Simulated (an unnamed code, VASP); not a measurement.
# SnCl2: VASP beside the unnamed code, part 2 of 2

One calculation is typed for both programs; each brings its own data sets. How far apart do they land? The cell is taken from a series of runs on this material, whose earlier steps may have relaxed, scaled, displaced or heated it; both programs get it as it stands.

VASP 6.6.1 and the unnamed code.

So far. Step 2 (VASP: single point, PBEsol, pair 1): The run ends at a pressure of -1.45 GPa, with forces up to 0.14 eV/Å. Step 3 (unnamed code: single point, PBEsol, pair 1): The run ends at a pressure of -1.40 GPa, with forces up to 0.14 eV/Å.

## 5. The unnamed code: single point, PBEsol, pair 2

Level of this step: the unnamed code beside VASP: Kohn-Sham DFT, plane waves, PBEsol (unnamed code).

With cell and atoms fixed, the geometry can't cause a difference; cores, projectors, grids and the points listed under the comparison can.

The cell is taken from a series of runs on this material, whose earlier steps may have relaxed, scaled, displaced or heated it; both programs get it as it stands.

input.yaml

```yaml
crystal:
  lattice:
    - [7.793, 0.0, 0.0]
    - [0.0, 4.43, 0.0]
    - [0.0, 0.0, 9.207]
  atoms:
    - { symbol: Sn, position: [0.2699168466, 0.75, 0.4298308878] }
    - { symbol: Sn, position: [0.7300831534, 0.25, 0.5701691122] }
    - { symbol: Sn, position: [0.7699168466, 0.75, 0.0701691122] }
    - { symbol: Sn, position: [0.2300831534, 0.25, 0.9298308878] }
    - { symbol: Cl, position: [0.8562009274, 0.75, 0.4223467486] }
    - { symbol: Cl, position: [0.1437990726, 0.25, 0.5776532514] }
    - { symbol: Cl, position: [0.3562009274, 0.75, 0.0776532514] }
    - { symbol: Cl, position: [0.6437990726, 0.25, 0.9223467486] }
    - { symbol: Cl, position: [0.4849447016, 0.75, 0.6511684389] }
    - { symbol: Cl, position: [0.5150552984, 0.25, 0.3488315611] }
    - { symbol: Cl, position: [0.9849447016, 0.75, 0.8488315611] }
    - { symbol: Cl, position: [0.0150552984, 0.25, 0.1511684389] }
kpoints:
  mp_grid: { grid: [4, 6, 3] }
scf:
  occupations: { method: fixed }
hamiltonian:
  xc: pbesol
output:
  forces: false
  stress: false
  efg: { quadrupole_moments_barn: { Cl: -0.08112 } }
  write_density: true
  write_potential: true
  elf: true
  volumetric_format: npy
```

Launch:

```console
dft run input.yaml --threads 8 --pin off --max-ram 16384MiB --backend cpu --events-out ev --progress --plain --runs-dir out
```

Numbers of over 12 decimals in the logs are rounded to 6 here.

Output:

```text
[...]
Crystal: 12 atoms, lattice volume = 317.853 Å³
Basis set: ecut = 420 eV, 6195 PW (Γ)
Bands: 68, of which v1, the nominal top of the filled ones, is band 56 counted from 1 (55 counted from 0)
Symmetry: 8 space group operations
[...]
k-points: 24 of 72
[...]
--- Band table (eV; the first three rows and the last of 24) ---
  k-point 0: bands = [... 52 lower, 3.2294, 3.8924, 4.0711, 4.1372, 7.5383, 7.6633, 7.8070, 7.8409, ... 8 higher]
  k-point 1: bands = [... 52 lower, 3.3681, 3.8714, 3.9633, 4.0723, 7.5399, 7.5863, 7.8631, 8.0058, ... 8 higher]
  k-point 2: bands = [... 52 lower, 3.4255, 3.9575, 4.0133, 4.1924, 7.6036, 7.8942, 7.9844, 8.0852, ... 8 higher]
  k-point 23: bands = [... 52 lower, 3.8880, 3.8880, 3.8880, 3.8880, 8.1781, 8.1781, 8.1781, 8.1781, ... 8 higher]
[key lines of the parts left out:]
SCF converged after 7 iterations
Free energy (F): -32297.431021 eV
Fermi energy:    4.326756 eV
```

Wall time 3.7 s (8 threads of Arm Neoverse V2, shared host); peak memory 1.4 GiB.

## 6. VASP: single point, PBEsol, pair 2

The same cell, functional and mesh now go to VASP, with its own data sets.

INCAR

```
SYSTEM = SnCl2
PREC = Accurate
ENCUT = 400
EDIFF = 1E-06
NELM = 120
ISMEAR = 0
SIGMA = 0.01
LREAL = .FALSE.
ALGO = Normal
GGA = PS
NBANDS = 69
LORBIT = 11
LWAVE = .FALSE.
LCHARG = .FALSE.
ISIF = 2
LASPH = .TRUE.
GGA_COMPAT = .FALSE.
EFERMI = MIDGAP
KPAR = 2
```

POSCAR

```
SnCl2
1.0
    7.7930000000      0.0000000000      0.0000000000
    0.0000000000      4.4300000000      0.0000000000
    0.0000000000      0.0000000000      9.2070000000
Sn Cl
4 8
Direct
    0.2699168466      0.7500000000      0.4298308878
    0.7300831534      0.2500000000      0.5701691122
    0.7699168466      0.7500000000      0.0701691122
    0.2300831534      0.2500000000      0.9298308878
    0.8562009274      0.7500000000      0.4223467486
    0.1437990726      0.2500000000      0.5776532514
    0.3562009274      0.7500000000      0.0776532514
    0.6437990726      0.2500000000      0.9223467486
    0.4849447016      0.7500000000      0.6511684389
    0.5150552984      0.2500000000      0.3488315611
    0.9849447016      0.7500000000      0.8488315611
    0.0150552984      0.2500000000      0.1511684389
```

KPOINTS

```
Automatic mesh
0
Gamma
4 6 3
0 0 0
```

Potentials, in the order of the species: Sn_d and Cl (PBE family, release 64).

Launch:

```console
mpirun -np 2 vasp_std
```

Output:

```text
[banner, memory and clock lines left out]
running    2 mpi-ranks, on    1 nodes
[...]
[... a notice as in an earlier step ...]

 LDA part: xc-table for (Slater+PW92), standard interpolation
 POSCAR, INCAR and KPOINTS ok, starting setup
[...]
entering main loop
       N       E                     dE             d eps       ncg     rms          rms(c)
DAV:   1     0.129491898211E+04    0.12949E+04   -0.41998E+04  3369   0.163E+03
DAV:   2     0.211392250527E+03   -0.10835E+04   -0.10464E+04  3544   0.483E+02
DAV:   3    -0.267244202922E+02   -0.23812E+03   -0.22500E+03  4063   0.198E+02
DAV:   4    -0.457732472599E+02   -0.19049E+02   -0.18714E+02  3728   0.604E+01
[...]
DAV:  12    -0.448233558064E+02    0.68657E-05   -0.42986E-05  3774   0.337E-02    0.101E-02
DAV:  13    -0.448233591360E+02   -0.33296E-05   -0.10728E-05  3214   0.122E-02    0.438E-03
DAV:  14    -0.448233588205E+02    0.31545E-06   -0.10662E-06  2082   0.554E-03
   1 F= -.44823359E+02 E0= -.44823359E+02  d E =0.000000E+00
```

OUTCAR, selected parts (step 6):

```text
  Total       -1.9697837     -2.6842545     -0.7703515     -0.0000000      0.0000000      0.0000000
  in kB       -9.9289331    -13.5303093     -3.8830497     -0.0000000      0.0000000      0.0000000
  external PRESSURE =      -9.1140974 kB  Pullay stress =       0.0000000 kB

 POSITION                                       TOTAL-FORCE (eV/Angst)
 -----------------------------------------------------------------------------------
      2.10346      3.32250      3.95745         0.012943     -0.000000     -0.001520
      5.68954      1.10750      5.24955        -0.012943      0.000000      0.001520
      5.99996      3.32250      0.64605         0.012943     -0.000000      0.001520
      1.79304      1.10750      8.56095        -0.012943     -0.000000     -0.001520
      6.67237      3.32250      3.88855        -0.007434     -0.000000     -0.018515
      1.12063      1.10750      5.31845         0.007434     -0.000000      0.018515
      2.77587      3.32250      0.71495        -0.007434     -0.000000      0.018515
      5.01713      1.10750      8.49205         0.007434     -0.000000     -0.018515
      3.77917      3.32250      5.99531        -0.008326     -0.000000      0.001154
      4.01383      1.10750      3.21169         0.008326     -0.000000     -0.001154
      7.67567      3.32250      7.81519        -0.008326     -0.000000     -0.001154
      0.11733      1.10750      1.39181         0.008326     -0.000000      0.001154
 -----------------------------------------------------------------------------------
    total drift:                                0.000000      0.000000      0.000000

  FREE ENERGIE OF THE ION-ELECTRON SYSTEM (eV)
  ---------------------------------------------------
  free  energy   TOTEN  =       -44.8233588205 eV

  energy  without entropy=      -44.8233588205  energy(sigma->0) =      -44.82335882

[... 3 further parts left out ...]
[key lines of the parts left out:]
E-fermi :   4.0633
```

The run ends at a pressure of -0.91 GPa, with forces up to 0.020 eV/Å.

## 7. Comparison

What differs besides the data sets and the points named for the pairs above, as far as they apply: fixed occupations in the unnamed code, narrow Gaussian smearing in VASP; the cutoff is 420 eV in the unnamed code and 400 eV in VASP. Total energies have different zeros and are not compared.

The two programs side by side:

```csv
quantity,unnamed code,VASP,difference
gap on the k mesh (eV),2.886,2.880,+0.006
```

A gap on the mesh is an upper bound, since the band edges may lie between its points.

## 8. Outcome

```json
{
  "r.m.s. force difference (single point, PBEsol, pair 1)": "3.7 meV/Å",
  "difference in gap on the k mesh (single point, PBEsol, pair 2)": "0.0064 eV"
}
```

In words: The r.m.s. force difference is 3.7 meV/Å (single point, PBEsol, pair 1), within the 12 meV/Å picked in this series as the mark of a large difference. 1 further pair of this series is not shown here. How closely two codes agree says nothing of how well the functional describes the real material.

[Lines on the potential files, build, host, timing and source positions are cut from VASP's logs without a mark.]

[Logs are printed without paths, hosts, clocks, repeated set-up lines and the standing remarks that a program may print on its own settings, such as how far it seeks lower states.]

[Hosts, paths, dates, database ids (printed as entryN), source tags and the programs' standing remarks are cut or masked in the printed files.]

[VASP runs that did not converge can be left out without a line of their own.]
